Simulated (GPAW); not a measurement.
Runs of GPAW 26.7.0 on LiH. It takes space group Fm-3m (No. 225, cubic). The conventional cell has a = 4.074 Å, b = 4.074 Å, c = 4.074 Å, α = 90.00°, β = 90.00°, γ = 90.00°. Around Li (site symmetry m-3m) lie 6 H at 2.04 Å. H (site symmetry m-3m) has 6 Li at 2.04 Å as nearest neighbours. 

```csv
task,level,potentials or basis,cell,cutoff (eV),smearing,optimizer,fmax,max steps,convergence,supercell,gap on the mesh (eV),pressure (GPa),relaxed volume (Å³/atom)
relaxation of cell and atoms,PBEsol,"PAW data sets generated in the run's folder for this functional, pw",relaxed,800,fermi-dirac 0.05 eV,BFGS,0.02 eV/Å,60,density=1e-05 forces=0.0001,-,2.93,0.1,7.90
gruneisen,revPBE,"the program's PAW data sets (release 1.2.1) made for this functional, pw",relaxed,680,fermi-dirac 0.05 eV,-,-,-,density=1e-06 eigenstates=1e-09,1 × 1 × 1,(a),0.0,-
relaxation of cell and atoms,PBEsol+D3,"PAW data sets generated in the run's folder for this functional, pw",relaxed,800,fermi-dirac 0.05 eV,BFGS,0.02 eV/Å,60,density=1e-05 forces=0.0001,-,2.90,0.0,7.50
electron localisation function,r2SCAN,"GPAW PAW data sets (gpaw-data 1.2.1), pw",as given,800,fermi-dirac 0.02 eV,-,-,-,-,-,(b),-0.9,-
```

Alike in all rows: no spin polarisation; k mesh 11 × 11 × 11.

Problem. Fill in the values left out.

Solution. (a) 3.34; (b) 3.85.

Caveats: the data sets keep Ga 3d, Li 1s and Be 1s frozen, and some such compounds lay over 1.5 % in volume off other programs; an odd mesh through Γ misses points on the zone boundary, where band edges often lie; the real-space grid changes only in steps as the cell moves (some runs); the cutoff is short for stress and forces, so pressures can be off by a GPa or more (some runs); the density grid can change from cell to cell, which puts small steps into energies and stress (some runs); the LO-TO splitting is left out (some runs); the PAW data sets were made with another functional, which shifts forces and pressure a little (some runs).

Not every run made on this cell is shown here.

Run times: 4 timed runs behind this (inputs of 2 atoms) needed 16 s to 2.7 min of wall time each, on one thread of various AMD EPYC, Arm Neoverse and Intel Xeon processors. Of these: PBEsol cell relaxation, 16 s; PBEsol+D3 cell relaxation, 21 s. This isn't a like-for-like benchmark. The hosts were shared with other jobs, which can slow a run.
